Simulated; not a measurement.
Input and command of a calculation (plane waves; scalar-relativistic PAW potentials unless the input names others):

```yaml
crystal:
  lattice:
    - [0.0, 3.2235, 3.2235]
    - [3.2235, 0.0, 3.2235]
    - [3.2235, 3.2235, 0.0]
  atoms:
    - { symbol: Hg, position: [0.0, 0.0, 0.0] }
    - { symbol: Te, position: [0.75, 0.75, 0.75] }
basis:
  ecutwfc: 420
kpoints:
  mp_grid: { grid: [14, 14, 14], kspacing: 0.3 }
hamiltonian:
  xc: pbe
scf:
  occupations: { method: gaussian, width: 0.15 }
  max_iter: 60
output:
  forces: true
  eigenvalues: true
  stress: true
```

```bash
dft run input.yaml --threads 1 --pin off --max-ram 2560MiB --backend cpu --events-out ev --progress --plain --runs-dir out
```

Problem. Will this input run?

Solution. The program refuses it, because of a mesh typed together with a spacing (kpoints.mp_grid.kspacing: not typed → 0.3). Without that key it is accepted.

Abridged log:
```
Error: invalid value for `kpoints.mp_grid.kspacing`: mutually exclusive with `grid` — set one or the other
```